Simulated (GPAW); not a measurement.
Runs of GPAW 26.7.0 on CdSe. Symmetry: Fm-3m, No. 225, cubic system. Conventional cell: a = 5.748 Å, b = 5.748 Å, c = 5.748 Å, α = 90.00°, β = 90.00°, γ = 90.00°. Cd (site symmetry m-3m) has 6 Se at 2.87 Å as nearest neighbours. Se (site symmetry m-3m) is surrounded by 6 Cd at 2.87 Å. Measurements of this composition are mostly on another form, of space group No. 186.

```tsv
task	level	k mesh	cutoff (eV)	maxiter	ranks	exact-exchange share	k mesh for the Wannier functions	wannier start	mesh quality	gap on the mesh (eV)
single point	PBEh(alpha)	3 × 3 × 3	450	60	4	0.1	-	-	coarse	0.86
single point	PBEh(alpha)	3 × 3 × 3	450	60	4	0.2	-	-	coarse	(a)
Wannier functions	BEEF-vdW	8 × 8 × 8	600	150	-	-	4 × 4 × 4	scdm	not flagged	none
single point	PBE0	3 × 3 × 3	450	60	4	0.25	-	-	coarse	(b)
single point	PBEh(alpha)	3 × 3 × 3	450	60	4	0.35	-	-	coarse	2.62
single point	PBEh(alpha)	3 × 3 × 3	450	60	4	0.5	-	-	coarse	3.74
```

Alike in all rows: potentials or basis GPAW PAW data sets (gpaw-data 1.2.1), pw; no spin polarisation; cell as given; smearing fermi-dirac 0.05 eV.

Task: Estimate the missing entries.

Result: (a) 1.55; (b) 1.90.

Caveats: some runs use coarse meshes; exact exchange converges slowly with the k mesh, and this mesh is small (some runs); an odd mesh through Γ misses points on the zone boundary, where band edges often lie (some runs); the Wannier bands cross the Fermi level (some runs); Wannier best start found once (some runs).

A k mesh can miss the band edges, and the runs leave out spin-orbit coupling on Cd, Se.

A gap of «none» marks a metal or a gap under the smearing width.

Timing: 6 timed runs behind this (inputs of 2 atoms) took 61 s to 2.3 min of wall time each (median 66 s), on 1 to 4 threads or MPI ranks of AMD EPYC 7B13 (Zen 3) or Arm Neoverse V2. Of these: PBE0 single point, 61 s on 4 MPI ranks; PBEh(alpha) single point (4 runs), 63 to 71 s each on 4 MPI ranks. Each time covers all that its run computed. The hosts were shared with other jobs, which can slow a run.
